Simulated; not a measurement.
Wanted: the native input for a run.

- Task: single point
- Functional: PBEsol
- Potentials or basis: built-in PAW
- Cutoff: 420 eV (not typed: the program's choice for these potentials)
- k mesh: 9 × 9 × 5
- Occupations: fermi-dirac, width 0.05 eV
- Spin: no spin polarisation

The system is FeO.

```
CELL_PARAMETERS angstrom
3.04589 0.00000 0.00000
0.00000 3.04589 0.00000
0.00000 0.00000 5.46421
ATOMIC_POSITIONS crystal
Fe 0.50000 0.00000 0.50000
Fe 0.00000 0.50000 0.00000
O 0.50000 0.50000 0.25000
O 0.50000 0.50000 0.75000
```

The cell comes from a database or a generator and needn't be the stable form of this composition.

The input as run:

input.yaml

```yaml
crystal:
  lattice:
    - [3.0458920022, 0.0, 0.0]
    - [0.0, 3.0458920022, 0.0]
    - [0.0, 0.0, 5.464211507]
  atoms:
    - { symbol: Fe, position: [0.5, 0.0, 0.5] }
    - { symbol: Fe, position: [0.0, 0.5, 0.0] }
    - { symbol: O, position: [0.5, 0.5, 0.25] }
    - { symbol: O, position: [0.5, 0.5, 0.75] }
hamiltonian:
  xc: pbesol
  pseudopotentials: { kind: paw }
kpoints:
  mp_grid: { grid: [9, 9, 5] }
scf:
  occupations: { method: fermi_dirac, width: 0.05 }
output:
  forces: true
  stress: true
  eigenvalues: true
  write_density: true
  write_potential: true
  elf: true
  volumetric_format: npy
```

Potentials or basis: built-in PAW.

The run is started by

```bash
$ dft run input.yaml --threads 2 --pin off --max-ram 5632MiB --backend cpu --events-out ev --progress --plain --runs-dir out
```

Results of the run:

- Pressure: -37.5 GPa
- Band gap on the k mesh: none (metal or under the smearing width)

Caveat: the pressure on the cell as given is tens of GPa; the pressure holds a Pulay correction of +0.5 GPa for the finite cutoff; the run has no spin polarisation; semilocal functionals often make such compounds metallic where correlation or magnetic order opens a gap, which also shifts bond lengths; the PAW data sets come from PBE, with cores solved anew for the run's functional, which leaves a small shift of forces and pressure.

It took 0.84 s on 2 threads of AMD EPYC 9R45 96-Core Processor (Zen 5), on a shared host, peak memory 0.37 GiB.
